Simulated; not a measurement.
# BaSn2: relaxation and set-up runs, part 3 of 3

The task: find the equilibrium structure of BaSn2, then run the references that a scan would need.

DFT PBE, scalar-relativistic, plane waves, PAW. Earlier steps stand in the parts before.

## (7) The clean substrate in the cell of the map

The input, input.yaml:

```yaml
crystal:
  lattice:
    - [4.7610171815, 0.0, 0.0]
    - [-2.3805085907, 6.9307751789, 0.0]
    - [0.0, 0.0, 21.8562183792]
  atoms:
    - { symbol: Sn, position: [0.2021593426, 0.4043186852, 0.1830142768] }
    - { symbol: Ba, position: [0.5154351305, 0.030870261, 0.1924292222] }
    - { symbol: Sn, position: [0.8287109184, 0.6574218369, 0.2018441677] }
    - { symbol: Sn, position: [0.9191368881, 0.8287865655, 0.3329295835] }
    - { symbol: Ba, position: [0.2259027913, 0.4422939327, 0.3449972355] }
    - { symbol: Sn, position: [0.5329786707, 0.0569520479, 0.3594500312] }
basis:
  ecutwfc: 420
kpoints:
  mp_grid: { grid: [6, 4, 1] }
hamiltonian:
  xc: pbe
scf:
  occupations: { method: gaussian, width: 0.05 }
output:
  forces: true
  eigenvalues: true
efield:
  axis: 3
  dipole_correction: true
  ramp_width: 0.04
```

Run with:

```
dft run input.yaml --threads 1 --pin off --max-ram 3072MiB --backend cpu --events-out ev --progress --plain --runs-dir out
```

Output:

```text
Warning: RAYON_NUM_THREADS=1 ignored (pool sized by the plan → 1); use --threads N
Engine: dft, aarch64-unknown-linux-gnu
Pseudopotentials: kind: paw
Pseudopotential: Sn, paw, valence charge 14, recommended cutoff 420 eV (normal), Sn.paw
Pseudopotential: Ba, paw, valence charge 10, recommended cutoff 420 eV (normal), Ba.paw
Functional definition: PBE
  parameter kappa = 0.804
  parameter beta = 0.06672455060314922
  exchange = pbe_x(kappa = kappa, mu = beta*pi^2/3)
  correlation = pbe_c(beta = beta)
Crystal: 6 atoms, lattice volume = 721.201 Å³
Basis set: ecut = 420 eV, 14017 PW (Γ), exchange–correlation on 64×100×300 points (8 copies of the dense FFT grid, shifted against one another)
Bands: 46, of which v1, the nominal top of the filled ones, is band 38 counted from 1 (37 counted from 0)
Symmetry: 1 space group operations
Space group: P1 (ITA 1), of the structure as read, at distance tolerance 9.0e-5 Å
k-points: 14 of 24 (time reversal used)
Non-local potential: Sn, projectors of the file, l = 0: 2, l = 1: 2, l = 2: 2, l = 3: 2
Non-local potential: Ba, projectors of the file, l = 0: 3, l = 1: 2, l = 2: 2, l = 3: 2
PAW form: soft (Blöchl's): semilocal exchange-correlation on the pseudo side does not see the compensation charge
PAW one-centre angular grid: Sn, 590 points (default); XC on 64 Gauss nodes
PAW one-centre angular grid: Ba, 194 points (default); XC on 64 Gauss nodes
Initial density: superposition of atomic densities (neutral atoms: chi_scale 0, normalization atom), corrected by the library's trained network
Initial wavefunctions: pseudopotential atomic-orbital guess
Functional: x = pbe(κ = 0.804, μ = 0.2195149727645171), c = pbe(β = 0.06672455060314922)
SCF iter   1: F=—  HF=-35997.852009 eV  |F-HF|=—  |Δ(HF+E_count)|=         —  Δρ=1.11e-3  dr2=2.59e-2  ethr=1.77e-3  p=-0.005 e·Å  D=-1.38e-3 V/Å  ΔV_dip=0.03 eV  dr2_dipole=9.72e-6  V_vac-E_F(+/−)=3.43/3.40 eV  ⟨swp⟩=14.6  Hψ=3803  notcnv=0  defer=2
efield: sawtooth ramp at fractional position 0.7512 (placed from the atoms, in the widest stretch of the axis that holds none; the zero of the levels goes with the place), width 0.0400; the density the first Hamiltonian is built on has a dipole p = -0.005 e·Å; the dipole correction subtracts the counter field D = -1.38e-3 V/Å, which shifts the + side's vacuum level by +0.03 eV against the − side's; the planar-averaged density in the ramp window peaks in size at 4.9e-6 e/Å³
preconditioner: auto → LDOS  [insulator: Δε(μ)=0.200 eV  Ē_g=5.307 eV  σ=0.050 eV  W_gap=0.70  n_scr=76 (ndim 8)  ℏωp=6.2 eV  f_vac=0.631  D(μ)=3.44/eV (n_scr^D=8)  ε∞_Penn≈2.4  β→1.0]
SCF iter   2: F=—  HF=-35997.858517 eV  |F-HF|=—  |Δ(HF+E_count)|=   6.51e-3  Δρ=6.47e-4  dr2=7.79e-3  ethr=3.41e-5  p=-0.002 e·Å  D=-6.06e-4 V/Å  ΔV_dip=0.01 eV  dr2_dipole=1.36e-5  V_vac-E_F(+/−)=3.47/3.46 eV  ⟨swp⟩=3.1  Hψ=1442  notcnv=0  defer=30
SCF iter   3: F=—  HF=-35997.857786 eV  |F-HF|=—  |Δ(HF+E_count)|=   7.30e-4  Δρ=3.52e-4  dr2=3.23e-3  ethr=1.03e-5  p=-0.002 e·Å  D=-4.07e-4 V/Å  ΔV_dip=0.01 eV  dr2_dipole=1.13e-8  V_vac-E_F(+/−)=3.49/3.48 eV  ⟨swp⟩=2.0  Hψ=1178  notcnv=0  defer=30
SCF iter   4: F=—  HF=-35997.857235 eV  |F-HF|=—  |Δ(HF+E_count)|=   5.51e-4  Δρ=1.35e-4  dr2=4.02e-4  ethr=4.25e-6  p=-0.001 e·Å  D=-3.05e-4 V/Å  ΔV_dip=0.01 eV  dr2_dipole=1.87e-8  V_vac-E_F(+/−)=3.49/3.49 eV  ⟨swp⟩=2.9  Hψ=1110  notcnv=0  defer=30
SCF iter   5: F=—  HF=-35997.857178 eV  |F-HF|=—  |Δ(HF+E_count)|=   5.79e-5  Δρ=4.15e-5  dr2=3.47e-5  ethr=5.29e-7  p=-0.001 e·Å  D=-2.74e-4 V/Å  ΔV_dip=0.01 eV  dr2_dipole=1.65e-8  V_vac-E_F(+/−)=3.50/3.49 eV  ⟨swp⟩=3.0  Hψ=1157  notcnv=0  defer=30
SCF iter   6: F=—  HF=-35997.857127 eV  |F-HF|=—  |Δ(HF+E_count)|=   5.06e-5  Δρ=1.26e-5  dr2=2.30e-6  ethr=4.57e-8  p=-0.001 e·Å  D=-2.54e-4 V/Å  ΔV_dip=0.01 eV  dr2_dipole=1.81e-8  V_vac-E_F(+/−)=3.50/3.50 eV  ⟨swp⟩=3.1  Hψ=1354  notcnv=0  defer=30
SCF iter   7: F=—  HF=-35997.857127 eV  |F-HF|=—  |Δ(HF+E_count)|=   4.69e-7  Δρ=3.36e-6  dr2=1.19e-7  ethr=3.02e-9  p=-0.001 e·Å  D=-2.52e-4 V/Å  ΔV_dip=0.01 eV  dr2_dipole=4.36e-11  V_vac-E_F(+/−)=3.50/3.50 eV  ⟨swp⟩=2.0  Hψ=1119  notcnv=0  defer=30
SCF iter   8: F=-35997.857128 eV  HF=-35997.857128 eV  |F-HF|=1.47e-8  |Δ(HF+E_count)|=   1.34e-7  Δρ=8.79e-7  dr2=1.08e-8  ethr=1.32e-10  p=-0.001 e·Å  D=-2.51e-4 V/Å  ΔV_dip=0.01 eV  dr2_dipole=1.89e-10  V_vac-E_F(+/−)=3.50/3.50 eV  ⟨swp⟩=15.6  Hψ=3287  notcnv=0
SCF 1 converged in 8 iterations: F = -35997.857128 eV  dr2 = 1.08e-8
SCF converged after 8 iterations
Free energy (F): -35997.857128 eV
Harris-Foulkes:  -35997.857128 eV  (|F-HF|=1.47e-8)
Internal energy: -35997.852794 eV  (E = F + TS)
E sigma→0 (E₀):  -35997.854961 eV
Entropy (-TS):   -0.004333 eV (-0.722 meV/atom)
Fermi energy:    0.162234 eV
Dipole field:    D = -0.000242 V/Å  (p = -0.000963 e·Å, saw-weighted, corrected)
Work function:   Φ+ = 3.5027 eV   Φ− = 3.4974 eV
Levels:          The Fermi level and band energies are counted from a zero that moves with the ramp; work functions are not
--- Per-component energies (eV) ---
  E_band       = -1175.421833
  E_kinetic    = 1079.003741
  E_local      = -35246.045375  (includes V_loc(G=0)·N_el)
  E_nonlocal   = -15.949788
  E_hartree    = 17576.394949
  E_xc         = -1862.480763
  E_vxc        = -650.308623  (∫ρ·V_xc dr)
  E_paw        = -26997.945407  (= ΣΔE_a)
  E_vpaw       = -1494.922513  (= ΣTr[D̂ρ^β])
  E_aug_tail   = -0.000005  (compensation charges beyond the density's cutoff)
  E_efield     = 0.000000  (sawtooth field / dipole correction)
  E_vefield    = -0.000835  (∫n·V_field dr)
  E_ewald      = 9469.169853
  E_smearing   = -0.004333  (= −TS)
  E_closure    = 0.000000  (closes the sum)
  Σ components = -35997.857128   (vs F -35997.857128, Δ=0.00e0)
--- Forces (eV/Å), atoms counted from 1 ---
  atom   1  Sn     0.00440481     0.45076145    -0.02768962
  atom   2  Ba     0.00719729     0.03868851     0.06014809
  atom   3  Sn     0.00529431    -0.50650917    -0.04649451
  atom   4  Sn    -0.00734360    -0.03335923     0.00333661
  atom   5  Ba    -0.00819115     0.02545045     0.00896842
  atom   6  Sn    -0.00136097     0.02496503     0.00172616
  max |Σ_I F_I| component: 4.86e-6 eV/Å
--- Band table (eV; the first three rows and the last of 14) ---
  k-point 0: bands = ["-28.3026", "-28.2863", "-21.0515", "-21.0503", "-21.0229", "-21.0004", "-20.9631", "-20.9539", "-20.9424", "-20.9312", "-20.9251", "-20.8908", "-20.7799", "-20.7737", "-20.7680", "-20.7664", "-20.7606", "-20.7524", "-20.7353", "-20.7301", "-20.7029", "-20.6938", "-13.5829", "-13.5658", "-13.5538", "-13.4887", "-13.3950", "-13.3839", "-8.5333", "-7.8597", "-5.0660", "-3.8640", "-1.7060", "-1.6037", "-1.4255", "-0.9638", "-0.6791", "-0.2200", "0.2880", "1.2670", "1.5670", "2.1411", "2.5980", "2.9603", "3.0277", "3.1738"]
  k-point 1: bands = ["-28.3025", "-28.2864", "-21.0516", "-21.0505", "-21.0234", "-21.0008", "-20.9631", "-20.9538", "-20.9422", "-20.9314", "-20.9253", "-20.8908", "-20.7798", "-20.7738", "-20.7678", "-20.7664", "-20.7605", "-20.7525", "-20.7352", "-20.7302", "-20.7024", "-20.6935", "-13.6026", "-13.5786", "-13.5388", "-13.4878", "-13.3990", "-13.3824", "-8.4112", "-7.7973", "-5.2787", "-4.1648", "-1.6859", "-1.2825", "-1.2448", "-0.8022", "-0.3978", "-0.1470", "0.5638", "0.9194", "1.3738", "1.8990", "2.0864", "2.3841", "2.5915", "2.6317"]
  k-point 2: bands = ["-28.3024", "-28.2864", "-21.0517", "-21.0508", "-21.0239", "-21.0011", "-20.9632", "-20.9538", "-20.9421", "-20.9315", "-20.9255", "-20.8908", "-20.7797", "-20.7739", "-20.7675", "-20.7663", "-20.7604", "-20.7525", "-20.7351", "-20.7302", "-20.7018", "-20.6931", "-13.6181", "-13.5868", "-13.5327", "-13.4865", "-13.4022", "-13.3816", "-8.2667", "-7.7460", "-5.4641", "-4.4571", "-1.4849", "-1.3124", "-1.1087", "-0.5869", "-0.0005", "0.5183", "0.6377", "0.8467", "1.2369", "1.4218", "1.4671", "1.7700", "1.9867", "2.1591"]
  k-point 13: bands = ["-28.2963", "-28.2804", "-21.0679", "-21.0312", "-21.0125", "-20.9946", "-20.9715", "-20.9572", "-20.9369", "-20.9340", "-20.9037", "-20.9013", "-20.7796", "-20.7682", "-20.7630", "-20.7578", "-20.7560", "-20.7435", "-20.7369", "-20.7314", "-20.7204", "-20.7182", "-13.5890", "-13.5721", "-13.5461", "-13.5217", "-13.4883", "-13.4879", "-7.3386", "-6.6176", "-6.4805", "-6.0725", "-2.0930", "-1.9697", "-1.3913", "-1.2788", "-0.6097", "-0.0485", "0.2179", "1.1739", "1.9317", "2.1608", "2.4936", "2.8062", "2.8961", "3.2859"]
```

It took 49 s on 1 thread of Arm Neoverse V1, shared host; peak memory 0.8 GiB.

Read from this run: work function 3.50 eV.

Plane-averaged electrostatic potential energy of an electron across the slab, counted from the Fermi level:

(z (Å), V (eV)): (0.00, 3.49), (0.29, 3.49), (0.58, 3.48), (0.87, 3.47), (1.17, 3.44), (1.46, 3.39), (1.75, 3.30), (2.04, 3.13), (2.33, 2.81), (2.62, 2.20), (2.91, 1.01), (3.21, -1.33), (3.50, -4.12), (3.79, -5.81), (4.08, -6.13), (4.37, -6.11), (4.66, -5.63), (4.95, -3.69), (5.25, -0.84), (5.54, 1.25), (5.83, 1.93), (6.12, 1.53), (6.41, -0.14), (6.70, -2.62), (6.99, -4.72), (7.29, -6.09), (7.58, -6.48), (7.87, -5.93), (8.16, -4.43), (8.45, -2.30), (8.74, 0.06), (9.03, 1.74), (9.33, 2.57), (9.62, 3.01), (9.91, 3.24), (10.20, 3.36), (10.49, 3.43), (10.78, 3.46), (11.07, 3.48), (11.37, 3.49), (11.66, 3.50), (11.95, 3.50), (12.24, 3.50), (12.53, 3.50), (12.82, 3.50), (13.11, 3.50), (13.41, 3.50), (13.70, 3.50)

## (8) Outcome

The summary covers parts 1 to 3. Changes of volume or cell count from the first structure of part 1.

| quantity | value |
| --- | --- |
| relaxed cell | a = 4.761 Å, b = 4.761 Å, c = 5.571 Å, α = 90.00°, β = 90.00°, γ = 120.00° |
| space group (0.01 Å) | P-3m1 (No. 164) |
| volume | 36.45 Å³/atom |
| formation energy (elements from runs with the same settings, not shown) | -0.60 eV/atom |
| gap on the mesh | 0.07 eV |
| step 4, run with n_extra_bands 32 (against step 3) | 0.0 meV/atom |

**Reading.** Relaxation raised the volume by 5.2 %. The shape changed too: the edges of the input's cell moved by +2.3, +2.3, +0.4 %. A measured lattice constant a of BaSn2 is 4.652 Å (quoted in “BaSn2: A new, wide-gap, strong topological insulator”, 2016, arxiv:1607.05234); the calculated 4.761 Å misses it by +2.3 %. Measured lattice constant c of BaSn2: 5.546 Å (quoted in “BaSn2: A new, wide-gap, strong topological insulator”, 2016, arxiv:1607.05234). This calculation gives 5.571 Å (+0.4 %). That is the cell relaxed with PBE, without thermal expansion or zero-point motion.

Counted by bands, a gap of 0.04 eV stays open on the mesh in one run that reads as metallic: the smearing reaches across it.
